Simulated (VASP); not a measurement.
**ZrSnTe and the effect of the Hubbard U on Zr d**

The cell as given:

```
Te Sn Zr
1.0
     4.09708    0.00000    0.00000
     0.00000    4.09708    0.00000
     0.00000    0.00000    8.78584
Te Sn Zr
2 2 2
Direct
  0.00000 0.50000 0.38059
  0.50000 0.00000 0.61941
  0.50000 0.50000 0.00000
  0.00000 0.00000 0.00000
  0.00000 0.50000 0.73643
  0.50000 0.00000 0.26357
```

The cell comes from a database or a generator and needn't be the stable form of this composition.

Kept alike: task relaxation of cell and atoms; functional LDA; k mesh 5 × 5 × 3; occupations fermi-dirac, width 0.05 eV; no spin polarisation. Program: VASP, LDA PAW files Sn_d, Te, Zr_sv, 600 eV. The mesh is that of the run's cell of 6 atoms. No spin-orbit coupling.

| Hubbard U on Zr d, U (eV) | volume (Å³/atom) | first edge of the run's cell (Å) | third edge of the run's cell (Å) |
| --- | --- | --- | --- |
| 2 | 23.585 | 4.038 | 8.680 |
| 3 | 23.792 | 4.050 | 8.705 |
| 4 | 23.973 | 4.058 | 8.735 |
| 5 | 24.200 | 4.072 | 8.759 |
| 6 | 24.417 | 4.085 | 8.781 |
| 8 | 24.855 | 4.112 | 8.819 |

U acts here on a shell without spin polarisation. The relaxations keep at least the cell's symmetry (P4/nmm). For a metal such a mesh leaves the last digits unconverged. Relaxations stop with a little pressure left, so the last digits of a volume or edge aren't settled. How U acts hangs on the program's projectors. U enters in Dudarev's form.

What does the Hubbard U on Zr d change here?

The volume rises from 23.585 to 24.855 Å³/atom between 2 and 8 eV. The first edge of the run's cell rises from 4.038 to 4.112 Å between 2 and 8 eV. The third edge of the run's cell rises from 8.680 to 8.819 Å between 2 and 8 eV.

Time and hardware: 6 timed runs behind this (LDA+U cell relaxation; inputs of 6 atoms) took 3.2 to 6.2 min of wall time each (median 4.9 min), on one MPI rank of Intel Xeon Platinum 8488C (Sapphire Rapids). Launch command: `mpirun -np 1 vasp_std > vasp.out`. The hosts were shared, so the times are rough.
